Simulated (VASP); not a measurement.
# InSe: core-level shifts with a core hole

InSe, sheet, 16 atoms in the cell. PBE, core levels, final state with a core hole; PAW potentials Se, In_d (PBE set).

Element with the hole: Se; Shell: 3d; Electrons taken from the shell: 0.5; Excited electron: removed; Cell repeated: 2 × 2 × 1.

## Input

INCAR:
```
SYSTEM = InSe
ALGO     = Normal         ! electronic algorithm
CLL      = 2            
CLN      = 3            
CLNT     = 1            
CLZ      = 0.5          
EDIFF    = 1E-5           ! SCF threshold, eV
ENCUT    = 300            ! plane-wave cutoff, eV
GGA      = PE             ! functional
ICORELEVEL= 2            
ISMEAR   = 0              ! smearing method
LASPH    = .True.         ! aspherical terms in the spheres
LCHARG   = .False.        ! write CHGCAR
LREAL    = .False.        ! projectors in reciprocal space
LWAVE    = .False.        ! write WAVECAR
NBANDS   = 92             ! bands
NELECT   = 152.0        
NELM     = 120            ! most SCF steps
PREC     = Accurate       ! precision mode
SIGMA    = 0.05           ! smearing width, eV
```

KPOINTS:
```
k-points
0
Gamma
  3 3 1
```

POSCAR.step1:
```
InSe
1.0
    8.0000000002      0.0000000000      0.0000000000
    4.0000000000      6.9282032304      0.0000000000
    0.0000000000      0.0000000000     21.3577120000
Se Se In
1 7 8
Direct
    0.0000000000      0.0000000000      0.6254280421
    0.0000000000      0.5000000000      0.6254280421
    0.5000000000      0.0000000000      0.6254280421
    0.5000000000      0.5000000000      0.6254280421
    0.0000000000      0.0000000000      0.3745719579
    0.0000000000      0.5000000000      0.3745719579
    0.5000000000      0.0000000000      0.3745719579
    0.5000000000      0.5000000000      0.3745719579
    0.3333333334      0.3333333334      0.4340455569
    0.3333333334      0.8333333333      0.4340455569
    0.8333333334      0.3333333334      0.4340455569
    0.8333333334      0.8333333333      0.4340455569
    0.3333333334      0.3333333334      0.5661125124
    0.3333333334      0.8333333333      0.5661125124
    0.8333333334      0.3333333334      0.5661125124
    0.8333333334      0.8333333333      0.5661125124
```

POSCAR.step2:
```
InSe
1.0
    8.0000000002      0.0000000000      0.0000000000
    4.0000000000      6.9282032304      0.0000000000
    0.0000000000      0.0000000000     21.3577120000
Se Se In
1 7 8
Direct
    0.0000000000      0.0000000000      0.3745719579
    0.0000000000      0.0000000000      0.6254280421
    0.0000000000      0.5000000000      0.6254280421
    0.5000000000      0.0000000000      0.6254280421
    0.5000000000      0.5000000000      0.6254280421
    0.0000000000      0.5000000000      0.3745719579
    0.5000000000      0.0000000000      0.3745719579
    0.5000000000      0.5000000000      0.3745719579
    0.3333333334      0.3333333334      0.4340455569
    0.3333333334      0.8333333333      0.4340455569
    0.8333333334      0.3333333334      0.4340455569
    0.8333333334      0.8333333333      0.4340455569
    0.3333333334      0.3333333334      0.5661125124
    0.3333333334      0.8333333333      0.5661125124
    0.8333333334      0.3333333334      0.5661125124
    0.8333333334      0.8333333333      0.5661125124
```

Commands (each step's output is kept before the next begins):
```
cat potpaw_PBE.64/Se/POTCAR potpaw_PBE.64/Se/POTCAR potpaw_PBE.64/In_d/POTCAR > POTCAR
cp POSCAR.step1 POSCAR
mpirun -np 4 vasp_std > vasp.out
rm WAVECAR CHG
cp POSCAR.step2 POSCAR
mpirun -np 4 vasp_std > vasp.out
```

## Result

Se 3d binding energy by site (the hole sits on the first atom of each POSCAR):

| Site | Against the first (eV) |
|---|---|
| first atom of POSCAR.step1 | 0.00 |
| first atom of POSCAR.step2 | -0.04 |

VASP 6.6.1 took 88 s on 4 cores (Intel Xeon 6975P-C (Granite Rapids)), a shared host.
